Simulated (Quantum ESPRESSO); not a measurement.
**ZnAg under changes of volume**

One of the cells (15.717 Å³/atom); the others are scaled copies at fixed shape and fractional positions:

```
CELL_PARAMETERS angstrom
3.15600 0.00000 0.00000
0.00000 3.15600 0.00000
0.00000 0.00000 3.15600
ATOMIC_POSITIONS crystal
Ag 0.00000 0.00000 0.00000
Zn 0.50000 0.50000 0.50000
```

```yaml
Program: Quantum ESPRESSO 7.5
Functional: PBE
Potentials_or_basis: SSSP 1.3 efficiency PBE
Cutoff: 816 eV
Density_cutoff: 5987 eV
k_mesh: 8 × 8 × 8
Occupations: fermi-dirac, width 0.05 eV
Spin: no spin polarisation
```

```tsv
volume (Å³/atom)	energy over the lowest point (meV/atom)	pressure (GPa)
14.774	41.16	10.5
15.089	23.37	7.5
15.403	?	?
15.717	3.39	2.7
16.032	0.00	0.7
16.346	0.33	-1.1
16.660	3.93	-2.6
```

What does the run at 15.403 Å³/atom give?

Energy over the lowest point 10.99 meV/atom; pressure 5.0 GPa.

Worked out: A Birch-Murnaghan fit of order 3 (a polynomial in V^(-2/3)) to the other rows has its minimum at 16.16 Å³/atom with B0 = V·E''(V) = 93 GPa and B' = 5.3. It gives 11.00 meV/atom at 15.403 Å³/atom, against the run's 10.99, and -dE/dV = 5.0 GPa, against 5.0.

Energies are extrapolated to zero smearing.

Timing: 7 timed runs behind this (PBE single point; inputs of 2 atoms) took 20 to 24 s of wall time each (median 23 s), on one thread of Arm Neoverse V2. Launch command: `OMP_NUM_THREADS=1 pw.x -in pw.in > pw.out`. The hosts were shared with other jobs.
